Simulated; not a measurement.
# Te2Pt (Moncheite) (P-3m1): notebook

One crystal, Te2Pt (Moncheite), is run at these levels: r2SCAN; tasks: single point, equation of state.

Program: an electronic-structure code. These are calculated values, not measurements. Logs are shortened: lines on timing, memory, paths and dates and some standing lists are left out, and cuts for length are marked.

**1. The structure**

It takes space group P-3m1 (No. 164, trigonal). The conventional cell has a = 4.010 Å, b = 4.010 Å, c = 5.201 Å, α = 90.00°, β = 90.00°, γ = 120.00°. Pt (site symmetry -3m) is surrounded by 6 Te at 2.66 Å. Around Te (site symmetry 3m) lie 3 Pt at 2.66 Å.

**2. Single point, r2SCAN, 22.69 Å³/atom (volume scaled by 0.94)**

Contents of input.yaml:

```yaml
crystal:
  lattice:
    - [3.9281402959, 0.0, 0.0]
    - [-1.964070148, 3.4018692859, 0.0]
    - [0.0, 0.0, 5.0948273514]
  atoms:
    - { symbol: Pt, position: [0.0, 0.0, 0.0] }
    - { symbol: Te, position: [0.6666666667, 0.3333333333, 0.75] }
    - { symbol: Te, position: [0.3333333333, 0.6666666667, 0.25] }
hamiltonian:
  xc: r2scan
  pseudopotentials: { kind: paw }
kpoints:
  mp_grid: { grid: [8, 8, 5] }
scf:
  occupations: { method: fermi_dirac, width: 0.05 }
output:
  forces: true
  stress: true
  eigenvalues: true
  write_density: true
  write_potential: true
  elf: true
  volumetric_format: npy
```

Potentials or basis: built-in PAW.

Started as:

```console
$ dft run input.yaml --threads 2 --pin off --max-ram 5632MiB --backend cpu --events-out ev --progress --plain --runs-dir out
```

The program printed:

```text
Warning: RAYON_NUM_THREADS=2 ignored (pool sized by the plan → 2); use --threads N
Engine: dft, x86_64-unknown-linux-gnu
Pseudopotentials: kind: paw
Pseudopotential: Pt, paw, valence charge 18, recommended cutoff 500 eV (meta_gga), Pt.paw
Pseudopotential: Te, paw, valence charge 16, recommended cutoff 500 eV (meta_gga), Te.paw
Functional definition: r2SCAN
  parameter k0 = 0.174
  parameter k1 = 0.065
  parameter a1 = 4.9479
  exchange = r2scan_x(k0 = k0, k1 = k1, a1 = a1)
  correlation = r2scan_c
Crystal: 3 atoms, lattice volume = 68.082 Å³
Basis set: ecut = 500 eV, 1729 PW (Γ), exchange–correlation on 120×120×160 points (64 copies of the dense FFT grid, shifted against one another)
Bands: 30, of which v1, the nominal top of the filled ones, is band 25 counted from 1 (24 counted from 0)
Symmetry: 12 space group operations
Space group: P-3m1 (ITA 164), of the structure as read, at distance tolerance 4.1e-5 Å
k-points: 40 of 320
Non-local potential: Pt, projectors of the file, l = 0: 3, l = 1: 2, l = 2: 2, l = 3: 1
Non-local potential: Te, projectors of the file, l = 0: 2, l = 1: 2, l = 2: 2, l = 3: 2
PAW form: soft (Blöchl's): semilocal exchange-correlation on the pseudo side does not see the compensation charge
PAW frozen core: Pt, regenerated for the run's functional (the file was generated under x = pbe(κ = 0.804, μ = 0.2195149727645171), c = pbe(β = 0.06672455060314922))
PAW frozen core: Te, regenerated for the run's functional (the file was generated under x = pbe(κ = 0.804, μ = 0.2195149727645171), c = pbe(β = 0.06672455060314922))
PAW one-centre angular grid: Pt, 590 points (default); XC on 160 Gauss nodes
PAW one-centre angular grid: Te, 590 points (default); XC on 160 Gauss nodes
Initial density: superposition of atomic densities (neutral atoms: chi_scale 0, normalization atom), corrected by the library's trained network
Initial wavefunctions: pseudopotential atomic-orbital guess
Functional: x = r2scan, c = r2scan; τ floored in thin density (d = 2e-4 eV/Å³)
SCF iter   1: F=—  HF=-26527.272088 eV  |F-HF|=—  |Δ(HF+E_count)|=         —  Δρ=6.13e-3  dr2=3.99e-2  dr2_τ=4.46e-2  ethr=1.77e-3  ⟨swp⟩=6.6  Hψ=5301  notcnv=0
preconditioner: auto → LDOS  [metal: Δε(μ)=0.032 eV  Ē_g=10.166 eV  σ=0.050 eV  W_gap=0.15  n_scr=22 (ndim 8)  ℏωp=21.1 eV  f_vac=0.011  D(μ)=1.82/eV (n_scr^D=8)  β→1.0]
SCF iter   2: F=—  HF=-26527.306280 eV  |F-HF|=—  |Δ(HF+E_count)|=   3.42e-2  Δρ=2.06e-3  dr2=2.54e-3  dr2_τ=1.87e-3  ethr=7.97e-5  ⟨swp⟩=2.2  Hψ=2155  notcnv=0  defer=6
SCF iter   3: F=—  HF=-26527.306570 eV  |F-HF|=—  |Δ(HF+E_count)|=   2.90e-4  Δρ=1.07e-3  dr2=1.17e-3  dr2_τ=3.67e-5  ethr=5.09e-6  ⟨swp⟩=2.0  Hψ=2154  notcnv=0  defer=6
SCF iter   4: F=—  HF=-26527.306309 eV  |F-HF|=—  |Δ(HF+E_count)|=   2.61e-4  Δρ=4.39e-4  dr2=1.40e-4  dr2_τ=1.00e-5  ethr=2.34e-6  ⟨swp⟩=2.0  Hψ=2034  notcnv=0  defer=6
SCF iter   5: F=—  HF=-26527.306291 eV  |F-HF|=—  |Δ(HF+E_count)|=   1.82e-5  Δρ=9.00e-5  dr2=8.09e-6  dr2_τ=3.97e-7  ethr=2.80e-7  ⟨swp⟩=2.0  Hψ=1495  notcnv=0  defer=6
SCF iter   6: F=—  HF=-26527.306297 eV  |F-HF|=—  |Δ(HF+E_count)|=   6.14e-6  Δρ=2.13e-5  dr2=3.41e-7  dr2_τ=7.02e-9  ethr=1.62e-8  ⟨swp⟩=2.3  Hψ=1682  notcnv=0  defer=6
SCF iter   7: F=-26527.306297 eV  HF=-26527.306297 eV  |F-HF|=1.22e-9  |Δ(HF+E_count)|=   9.31e-8  Δρ=3.72e-6  dr2=9.37e-9  dr2_τ=6.49e-10  ethr=2.00e-10  ⟨swp⟩=11.3  Hψ=8908  notcnv=0
SCF 1 converged in 7 iterations: F = -26527.306297 eV  dr2 = 9.37e-9
SCF converged after 7 iterations
Free energy (F): -26527.306297 eV
Harris-Foulkes:  -26527.306297 eV  (|F-HF|=1.22e-9)
Internal energy: -26527.292114 eV  (E = F + TS)
E sigma→0 (E₀):  -26527.299206 eV
Entropy (-TS):   -0.014183 eV (-4.728 meV/atom)
Fermi energy:    15.532602 eV
--- Per-component energies (eV) ---
  E_band       = -680.227590
  E_kinetic    = 1008.409629
  E_local      = -4362.854966  (includes V_loc(G=0)·N_el)
  E_nonlocal   = -419.623546
  E_hartree    = 2354.232648
  E_xc         = -485.159214
  E_vxc        = -567.980988  (∫ρ·V_xc dr)
  E_paw        = -18853.901153  (= ΣΔE_a)
  E_vpaw       = -1082.277078  (= ΣTr[D̂ρ^β])
  E_aug_tail   = 0.000080  (compensation charges beyond the density's cutoff)
  E_vtau       = 35.632866  (kinetic-family band-sum trace: ∫τ·v_τ [+ j·A + Jᵃ·Aᵃ] dr)
  E_ewald      = -5768.733811
  E_core_change = 0.338216  (= ΣΔE_core)
  E_smearing   = -0.014183  (= −TS)
  E_closure    = -0.000000  (closes the sum)
  Σ components = -26527.306297   (vs F -26527.306297, Δ=0.00e0)
--- Forces (eV/Å), atoms counted from 1 ---
  atom   1  Pt     0.00000000    -0.00000000     0.00000000
  atom   2  Te     0.00000000     0.00000000    -1.70076496
  atom   3  Te    -0.00000000    -0.00000000     1.70076496
  max |Σ_I F_I| component: 5.78e-19 eV/Å
--- Stress (GPa, compression-positive) ---
       17.644920       0.000000      -0.000000
        0.000000      17.644920      -0.000000
       -0.000000      -0.000000      14.182742
  P = ⅓ Tr σ = 16.4909 GPa (164.909 kbar)
--- Band table (eV; the first three rows and the last of 40) ---
  k-point 0: bands = ["-86.5154", "-40.2129", "-40.2129", "-40.0751", "-23.4146", "-23.4146", "-23.3935", "-23.3935", "-23.3914", "-23.3914", "-23.3854", "-23.3798", "-23.3707", "-23.3707", "-0.1864", "4.0812", "7.5079", "8.3716", "8.3716", "10.6374", "10.6374", "12.1379", "14.6417", "14.6417", "16.6161", "16.6161", "16.8671", "18.2987", "20.7495", "21.5042"]
  k-point 1: bands = ["-86.5154", "-40.2129", "-40.2129", "-40.0751", "-23.4124", "-23.4124", "-23.3950", "-23.3950", "-23.3915", "-23.3915", "-23.3848", "-23.3802", "-23.3714", "-23.3714", "0.0054", "3.3378", "8.3928", "8.4017", "8.4017", "10.6228", "10.6228", "12.2437", "14.3707", "14.3707", "16.0370", "17.0499", "17.0499", "18.5466", "21.2437", "21.2437"]
  k-point 2: bands = ["-86.5154", "-40.2129", "-40.2129", "-40.0751", "-23.4076", "-23.4076", "-23.3967", "-23.3967", "-23.3939", "-23.3939", "-23.3835", "-23.3814", "-23.3722", "-23.3722", "0.4704", "2.2720", "8.4517", "8.4517", "9.6434", "10.6011", "10.6011", "12.6561", "14.0269", "14.0269", "14.4932", "17.7872", "17.7872", "19.3884", "20.6623", "20.6623"]
  k-point 39: bands = ["-86.5153", "-40.2176", "-40.2162", "-40.0746", "-23.4073", "-23.4047", "-23.4011", "-23.3949", "-23.3896", "-23.3885", "-23.3871", "-23.3758", "-23.3716", "-23.3712", "2.5380", "2.7111", "7.6702", "8.3010", "8.8028", "10.1084", "10.6067", "10.9248", "11.0947", "12.0430", "12.4235", "17.3610", "18.0394", "21.0709", "22.0624", "23.0125"]
```

It took 8.9 s on 2 threads of Intel Xeon at 2.70GHz, shared host; peak memory 0.58 GiB.

What came out:

```
Free energy            : -26527.3063 eV
Pressure               : 16.5 GPa
Largest force          : 1.701 eV/Å
Band gap on the k mesh : none (metal or under the smearing width)
```

Caveat: the PAW data sets come from PBE, with cores solved anew for the run's functional, which leaves a small shift of forces and pressure; forces of over 1 eV/Å show positions far from the minimum, so gaps and moduli don't describe the material at rest.

**3. Single point, r2SCAN, 23.18 Å³/atom (volume scaled by 0.96)**

input.yaml, as its differences from that of step 2:

```diff
@@ -2,5 +2,5 @@
   lattice:
-    - [3.9281402959, 0.0, 0.0]
-    - [-1.964070148, 3.4018692859, 0.0]
-    - [0.0, 0.0, 5.0948273514]
+    - [3.9558041672, 0.0, 0.0]
+    - [-1.9779020836, 3.4258269012, 0.0]
+    - [0.0, 0.0, 5.1307075994]
   atoms:
```

Potentials or basis: built-in PAW.

Started as:

```console
$ dft run input.yaml --threads 2 --pin off --max-ram 5632MiB --backend cpu --events-out ev --progress --plain --runs-dir out
```

Wall time 6.4 s (2 threads of Intel Xeon at 2.70GHz, shared host); peak memory 0.58 GiB.

Results (log left out):

| Quantity | Value |
| --- | --- |
| Free energy | -26527.4392 eV |
| Pressure | 13.0 GPa |
| Largest force | 1.390 eV/Å |
| Band gap on the k mesh | none (metal or under the smearing width) |

Caveat: the PAW data sets come from PBE, with cores solved anew for the run's functional, which leaves a small shift of forces and pressure; forces of over 1 eV/Å show positions far from the minimum, so gaps and moduli don't describe the material at rest.

**4. Single point, r2SCAN, 23.66 Å³/atom (volume scaled by 0.98)**

input.yaml, as its differences from that of step 3:

```diff
@@ -2,5 +2,5 @@
   lattice:
-    - [3.9558041672, 0.0, 0.0]
-    - [-1.9779020836, 3.4258269012, 0.0]
-    - [0.0, 0.0, 5.1307075994]
+    - [3.9830864374, 0.0, 0.0]
+    - [-1.9915432187, 3.4494540403, 0.0]
+    - [0.0, 0.0, 5.166092908]
   atoms:
@@ -20,5 +20 @@
   eigenvalues: true
-  write_density: true
-  write_potential: true
-  elf: true
-  volumetric_format: npy
```

Started as:

```console
$ dft run input.yaml --threads 2 --pin off --max-ram 5632MiB --backend cpu --events-out ev --progress --plain --runs-dir out
```

Wall time 7.3 s (2 threads of Intel Xeon at 2.70GHz, shared host); peak memory 0.58 GiB.

Results (log left out):

```
Free energy            : -26527.5419 eV
Pressure               : 9.8 GPa
Largest force          : 1.106 eV/Å
Band gap on the k mesh : none (metal or under the smearing width)
```

Caveat: the PAW data sets come from PBE, with cores solved anew for the run's functional, which leaves a small shift of forces and pressure; forces of over 1 eV/Å show positions far from the minimum, so gaps and moduli don't describe the material at rest.

**5. Single point, r2SCAN, 24.14 Å³/atom**

input.yaml, as its differences from that of step 4:

```diff
@@ -2,5 +2,5 @@
   lattice:
-    - [3.9830864374, 0.0, 0.0]
-    - [-1.9915432187, 3.4494540403, 0.0]
-    - [0.0, 0.0, 5.166092908]
+    - [4.01, 0.0, 0.0]
+    - [-2.005, 3.4727618692, 0.0]
+    - [0.0, 0.0, 5.201]
   atoms:
```

Started as:

```console
$ dft run input.yaml --threads 2 --pin off --max-ram 5632MiB --backend cpu --events-out ev --progress --plain --runs-dir out
```

Wall time 6.6 s (2 threads of Intel Xeon at 2.70GHz, shared host); peak memory 0.58 GiB.

Results (log left out):

| Item | Value |
| --- | --- |
| Free energy | -26527.6177 eV |
| Pressure | 7.0 GPa |
| Largest force | 0.845 eV/Å |
| Band gap on the k mesh | none (metal or under the smearing width) |

Caveat: the PAW data sets come from PBE, with cores solved anew for the run's functional, which leaves a small shift of forces and pressure.

**6. Single point, r2SCAN, 24.63 Å³/atom (volume scaled by 1.02)**

input.yaml, as its differences from that of step 5:

```diff
@@ -2,5 +2,5 @@
   lattice:
-    - [4.01, 0.0, 0.0]
-    - [-2.005, 3.4727618692, 0.0]
-    - [0.0, 0.0, 5.201]
+    - [4.0365570653, 0.0, 0.0]
+    - [-2.0182785327, 3.4957609624, 0.0]
+    - [0.0, 0.0, 5.2354447124]
   atoms:
@@ -20 +20,5 @@
   eigenvalues: true
+  write_density: true
+  write_potential: true
+  elf: true
+  volumetric_format: npy
```

Potentials or basis: built-in PAW.

Started as:

```console
$ dft run input.yaml --threads 2 --pin off --max-ram 5632MiB --backend cpu --events-out ev --progress --plain --runs-dir out
```

Wall time 8.6 s (2 threads of Intel Xeon at 2.70GHz, shared host); peak memory 0.59 GiB.

Results (log left out):

| Quantity | Value |
| --- | --- |
| Free energy | -26527.6695 eV |
| Pressure | 4.5 GPa |
| Largest force | 0.606 eV/Å |
| Band gap on the k mesh | none (metal or under the smearing width) |

Caveat: the PAW data sets come from PBE, with cores solved anew for the run's functional, which leaves a small shift of forces and pressure.

**7. Single point, r2SCAN, 25.11 Å³/atom (volume scaled by 1.04)**

input.yaml, as its differences from that of step 6:

```diff
@@ -2,5 +2,5 @@
   lattice:
-    - [4.0365570653, 0.0, 0.0]
-    - [-2.0182785327, 3.4957609624, 0.0]
-    - [0.0, 0.0, 5.2354447124]
+    - [4.0627692093, 0.0, 0.0]
+    - [-2.0313846047, 3.518461345, 0.0]
+    - [0.0, 0.0, 5.2694420593]
   atoms:
```

Started as:

```console
$ dft run input.yaml --threads 2 --pin off --max-ram 5632MiB --backend cpu --events-out ev --progress --plain --runs-dir out
```

Wall time 9.6 s (2 threads of Intel Xeon at 2.70GHz, shared host); peak memory 0.58 GiB.

The run converged. Its results:

```yaml
Free_energy: -26527.6997 eV
Pressure: 2.2 GPa
Largest_force: 0.387 eV/Å
Band_gap_on_the_k_mesh: none (metal or under the smearing width)
```

Caveat: the PAW data sets come from PBE, with cores solved anew for the run's functional, which leaves a small shift of forces and pressure.

**8. Single point, r2SCAN, 25.59 Å³/atom (volume scaled by 1.06)**

input.yaml, as its differences from that of step 7:

```diff
@@ -2,5 +2,5 @@
   lattice:
-    - [4.0627692093, 0.0, 0.0]
-    - [-2.0313846047, 3.518461345, 0.0]
-    - [0.0, 0.0, 5.2694420593]
+    - [4.0886474179, 0.0, 0.0]
+    - [-2.044323709, 3.5408725311, 0.0]
+    - [0.0, 0.0, 5.3030062894]
   atoms:
```

Started as:

```console
$ dft run input.yaml --threads 2 --pin off --max-ram 5632MiB --backend cpu --events-out ev --progress --plain --runs-dir out
```

Run time: 8.8 s. Hardware: 2 threads of Intel Xeon at 2.70GHz, shared host; peak memory 0.59 GiB.

Results (log left out):

| Item | Value |
| --- | --- |
| Free energy | -26527.7106 eV |
| Pressure | 0.2 GPa |
| Largest force | 0.186 eV/Å |
| Band gap on the k mesh | none (metal or under the smearing width) |

Caveat: the PAW data sets come from PBE, with cores solved anew for the run's functional, which leaves a small shift of forces and pressure.

**9. Equation of state, r2SCAN**

Potentials or basis: built-in PAW.

This step only gathers the single runs of the series.

What came out:

```yaml
Equilibrium_volume: "25.65 Å³/atom (rough: see the caveat)"
Bulk_modulus_at_fixed_shape_and_positions: 100 GPa (rough)
```

Energy against volume, from the lowest point:
```tsv
volume (Å³/atom)	energy (meV/atom)
22.694	134.77
23.177	90.48
23.660	56.23
24.143	30.96
24.626	13.71
25.108	3.65
25.591	0.00
```

Caveat: the minimum lies near or beyond the end of the volumes run; the cell was scaled at fixed shape and fractional positions, which overstates the stiffness of a crystal with free parameters, most of all of layers and chains; the PAW data sets were made with another functional, which shifts forces and pressure a little. The run has no spin-orbit coupling, so splittings on Pt, Te are missing.
